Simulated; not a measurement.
ScB$_{2}$: what symmetry allows forces and stress to be

```yaml
crystal:
  lattice:
    - [3.15000, 0.00000, 0.00000]
    - [-1.57500, 2.72798, 0.00000]
    - [0.00000, 0.00000, 3.52000]
  atoms:
    - { symbol: Sc, position: [0.04124, 0.08248, 0.00000] }
    - { symbol: B, position: [0.33333, 0.66667, 0.50000] }
    - { symbol: B, position: [0.66667, 0.33333, 0.50000] }
```

Theory: DFT PBEsol, scalar-relativistic, plane waves, PAW.

Settings: cutoff 420 eV, Γ-centred mesh 15×15×10 on the computed 3-atom cell, Gaussian smearing of 0.10 eV; no spin polarisation.

This distorted cell has space group Amm2, with 4 operations.

Question: Without a calculation: in which directions can each atom feel a force?

Answer: A force must be left unchanged by every operation that keeps its atom in place, so it lies in the space that those operations leave fixed. Atoms that the group maps onto each other feel forces of one size.
```
atom site symmetry operations at the site equivalent to atom allowed force (Cartesian)
 Sc1            mm2                       4                   1   along (0.00, 1.00, 0.00)
  B2            mm2                       4                   2   along (0.00, 1.00, 0.00)
  B3            mm2                       4                   3   along (0.00, 1.00, 0.00)
```

That leaves 3 independent force components of 9, tied by 1 condition that the forces sum to zero, so 2 remain. A relaxation in this cell that keeps the symmetry moves the atoms in these directions alone.

Question: And the stress tensor?

Answer: It must be invariant under the point group, which leaves 3 independent components: yz, xz, xy vanish.

Question: Do the computed values obey this?

Answer: Yes. Forces (eV/Å):
```
Sc1  0.000 -1.912  0.000
B2   0.000  1.085  0.000
B3   0.000  0.827  0.000
```

Stress (GPa, compression positive, xx yy zz yz xz xy): -3.92 -4.46 0.78 0.00 0.00 0.00. The program imposes the same operations on density, forces and stress, so this confirms the analysis and is no independent test of the calculation.

Run time: the PBEsol single point behind this (3 atoms in its input) took 10 s (wall time) on one thread (processor not recorded). The program was a development build.
